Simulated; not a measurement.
**Point defect: Li interstitial in WS$_{2}$**

These are results of DFT PBE+D3(BJ), scalar-relativistic, plane waves, PAW, not measurements. (420 eV cutoff, 2×2×2 k-mesh, Gaussian smearing of 0.01 eV, collinear spin in charge 0 alone)

Host crystal, relaxed:

```xyz
3
Lattice="3.1597 0.0000 0.0000 -1.5799 2.7364 0.0000 0.0000 0.0000 16.9395" Properties=species:S:1:pos:R:3 pbc="T T T"
W     0.0000    1.8243    0.0000
S     1.5799    0.9121   15.3635
S     1.5799    0.9121    1.5760
```

Supercell of 36 atoms, rows in host cell vectors: -2 -4 0; 4 2 0; 0 0 1. Atoms relax at the host's cell from a start displaced at random by 0.06 Å near the defect, so other minima may exist. The cell is small, so energies carry finite-size errors of tenths of an eV. The host's Kohn–Sham gap is 1.92 eV.

Spin-orbit coupling is left out, which matters for the bands and energies of heavy elements. Starting moments were lost in some runs.

Defect: Li interstitial, charge 0.

Command:

```bash
dft run input.yaml --threads 4 --pin off --max-ram 10240MiB --backend cpu --events-out ev --progress --plain --runs-dir out
```

The input:

```yaml
crystal:
  lattice:
    - [0.0, -10.9455796992, 0.0]
    - [9.4791500786, 5.4727898496, 0.0]
    - [0.0, 0.0, 16.939467204]
  atoms:
    - { symbol: W, position: [0.6666666667, 0.1666666667, 0.0] }
    - { symbol: W, position: [0.3333333333, 1.0, 0.0] }
    - { symbol: W, position: [0.5, 0.3333333333, 0.0] }
    - { symbol: W, position: [0.169139358, 0.1594020665, -0.0002794617], spin: 0.143 }
    - { symbol: W, position: [0.8436574186, 0.0045700873, -0.0022490731], spin: 0.143 }
    - { symbol: W, position: [0.6666666667, 0.6666666667, 0.0] }
    - { symbol: W, position: [0.3333333333, 0.5, 0.0] }
    - { symbol: W, position: [0.0, 0.3333333333, 0.0] }
    - { symbol: W, position: [0.5, 0.8333333333, 0.0] }
    - { symbol: W, position: [0.1666666667, 0.6666666667, 0.0] }
    - { symbol: W, position: [0.8333333333, 0.5, 0.0] }
    - { symbol: W, position: [0.0011463415, 0.8309423265, -0.0040437811], spin: 0.143 }
    - { symbol: S, position: [0.8333333333, 0.3333333333, 0.9069626206] }
    - { symbol: S, position: [0.5, 0.1666666667, 0.9069626206] }
    - { symbol: S, position: [0.6666666667, 0.5, 0.9069626206] }
    - { symbol: S, position: [0.3333333333, 0.3333333333, 0.9069626206] }
    - { symbol: S, position: [0.0, 0.1666666667, 0.9069626206] }
    - { symbol: S, position: [0.8333333333, 0.8333333333, 0.9069626206] }
    - { symbol: S, position: [0.5, 0.6666666667, 0.9069626206] }
    - { symbol: S, position: [0.1666666667, 0.5, 0.9069626206] }
    - { symbol: S, position: [0.6666666667, 0.0, 0.9069626206] }
    - { symbol: S, position: [0.3333333333, 0.8333333333, 0.9069626206] }
    - { symbol: S, position: [0.0, 0.6666666667, 0.9069626206] }
    - { symbol: S, position: [0.1666666667, 0.0, 0.9069626206] }
    - { symbol: S, position: [0.8333333333, 0.3333333333, 0.0930373794] }
    - { symbol: S, position: [0.5, 0.1666666667, 0.0930373794] }
    - { symbol: S, position: [0.6666666667, 0.5, 0.0930373794] }
    - { symbol: S, position: [0.3333333333, 0.3333333333, 0.0930373794] }
    - { symbol: S, position: [0.0014648158, 0.1591737365, 0.0856754318], spin: 0.143 }
    - { symbol: S, position: [0.8456674233, 0.8331948099, 0.0905009081], spin: 0.143 }
    - { symbol: S, position: [0.5, 0.6666666667, 0.0930373794] }
    - { symbol: S, position: [0.1666666667, 0.5, 0.0930373794] }
    - { symbol: S, position: [0.6666666667, 0.0, 0.0930373794] }
    - { symbol: S, position: [0.3333333333, 0.8333333333, 0.0930373794] }
    - { symbol: S, position: [0.0, 0.6666666667, 0.0930373794] }
    - { symbol: S, position: [0.1675752035, -0.006287483, 0.0939196283], spin: 0.143 }
    - { symbol: Li, position: [0.0035062345, 0.0017987077, 0.0426436572], spin: 0.143 }
  host:
    lattice:
      - [3.1597166929, 0.0, 0.0]
      - [-1.5798583464, 2.7363949248, 0.0]
      - [0.0, 0.0, 16.939467204]
    atoms:
      - { symbol: W, position: [0.3333333333, 0.6666666667, 0.0] }
      - { symbol: S, position: [0.6666666667, 0.3333333333, 0.9069626206] }
      - { symbol: S, position: [0.6666666667, 0.3333333333, 0.0930373794] }
basis:
  ecutwfc: 420
  xc_grid: 2
kpoints:
  mp_grid: { grid: [2, 2, 2], shift: [0.0, 0.0, 0.0] }
hamiltonian:
  xc: pbe
  dispersion: d3bj
scf:
  occupations: { method: gaussian, width: 0.01 }
output:
  forces: true
  stress: false
  eigenvalues: true
  populations: true
  charged_corrections:
    defect_position: [0.0, 0.0, 0.04411765]
    epsilon: [[5.6102, 0.0, 0.0], [0.0, 5.6102, 0.0], [0.0, 0.0, 1.4325]]
  write_density: true
  write_potential: true
  elf: true
  volumetric_format: npy
magnetization:
  spin_polarized: true
relax:
  adjacent_minimum: "off"
  f_tol: 0.025
  max_steps: 45
```

From the output:

```
Warning: RAYON_NUM_THREADS=4 ignored (pool sized by the plan → 4); use --threads N
Crystal: 37 atoms, lattice volume = 1757.551 Å³
Basis set: ecut = 420 eV, 34413 PW (Γ), exchange–correlation on 150×150×240 points (8 copies of the dense FFT grid, shifted against one another)
Bands: 196, of which v1, the nominal top of the filled ones, is band 158 counted from 1 (157 counted from 0)
Symmetry: 1 space group operations
Space group: P1 (ITA 1), of the structure as read, at distance tolerance 1.2e-4 Å
k-points: 8
relax step   1: F+E_penalty+E_count = -146505.60960620 eV  Δ(F+E_penalty+E_count) = +0.000e0 eV  max|allowed force component| = 8.085e0 eV/Å  Δτ_max = 0.0000 Å
relax step   2: F+E_penalty+E_count = -146508.88029661 eV  Δ(F+E_penalty+E_count) = -3.271e0 eV  max|allowed force component| = 3.505e0 eV/Å  Δτ_max = 0.1987 Å
relax step   3: F+E_penalty+E_count = -146509.80331502 eV  Δ(F+E_penalty+E_count) = -9.230e-1 eV  max|allowed force component| = 2.497e0 eV/Å  Δτ_max = 0.1902 Å
relax step   4: F+E_penalty+E_count = -146510.32900461 eV  Δ(F+E_penalty+E_count) = -5.257e-1 eV  max|allowed force component| = 2.373e0 eV/Å  Δτ_max = 0.2000 Å
relax step   5: F+E_penalty+E_count = -146510.82622315 eV  Δ(F+E_penalty+E_count) = -4.972e-1 eV  max|allowed force component| = 2.199e0 eV/Å  Δτ_max = 0.2000 Å
relax step   6: F+E_penalty+E_count = -146511.28048000 eV  Δ(F+E_penalty+E_count) = -4.543e-1 eV  max|allowed force component| = 1.939e0 eV/Å  Δτ_max = 0.1976 Å
relax step   7: F+E_penalty+E_count = -146511.67557718 eV  Δ(F+E_penalty+E_count) = -3.951e-1 eV  max|allowed force component| = 1.711e0 eV/Å  Δτ_max = 0.2000 Å
relax step   8: F+E_penalty+E_count = -146512.01833036 eV  Δ(F+E_penalty+E_count) = -3.428e-1 eV  max|allowed force component| = 1.451e0 eV/Å  Δτ_max = 0.2000 Å
relax step   9: F+E_penalty+E_count = -146512.30996727 eV  Δ(F+E_penalty+E_count) = -2.916e-1 eV  max|allowed force component| = 1.196e0 eV/Å  Δτ_max = 0.2000 Å
relax step  10: F+E_penalty+E_count = -146512.54442788 eV  Δ(F+E_penalty+E_count) = -2.345e-1 eV  max|allowed force component| = 9.131e-1 eV/Å  Δτ_max = 0.2000 Å
relax step  11: F+E_penalty+E_count = -146512.70853263 eV  Δ(F+E_penalty+E_count) = -1.641e-1 eV  max|allowed force component| = 5.708e-1 eV/Å  Δτ_max = 0.1979 Å
relax step  12: F+E_penalty+E_count = -146512.80460140 eV  Δ(F+E_penalty+E_count) = -9.607e-2 eV  max|allowed force component| = 2.286e-1 eV/Å  Δτ_max = 0.2000 Å
relax step  13: F+E_penalty+E_count = -146512.81897055 eV  Δ(F+E_penalty+E_count) = -1.437e-2 eV  max|allowed force component| = 6.344e-2 eV/Å  Δτ_max = 0.1373 Å
relax step  14: F+E_penalty+E_count = -146512.82679132 eV  Δ(F+E_penalty+E_count) = -7.821e-3 eV  max|allowed force component| = 1.849e-1 eV/Å  Δτ_max = 0.0112 Å
relax step  15: F+E_penalty+E_count = -146512.84226703 eV  Δ(F+E_penalty+E_count) = -1.548e-2 eV  max|allowed force component| = 1.035e-1 eV/Å  Δτ_max = 0.0884 Å
relax step  16: F+E_penalty+E_count = -146512.84639321 eV  Δ(F+E_penalty+E_count) = -4.126e-3 eV  max|allowed force component| = 4.363e-2 eV/Å  Δτ_max = 0.0365 Å
relax step  17: F+E_penalty+E_count = -146512.84704019 eV  Δ(F+E_penalty+E_count) = -6.470e-4 eV  max|allowed force component| = 6.074e-3 eV/Å  Δτ_max = 0.0029 Å
SCF converged after 8 iterations
Free energy (F): -146512.847040 eV
E sigma→0 (E₀):  -146512.847036 eV
Fermi energy:    2.676289 eV
```

The relaxation gained 7.24 eV in 17 steps. It took 20 min on 4 threads of AMD EPYC 9R45 96-Core Processor (Zen 5), on a shared host, peak memory 8.4 GiB.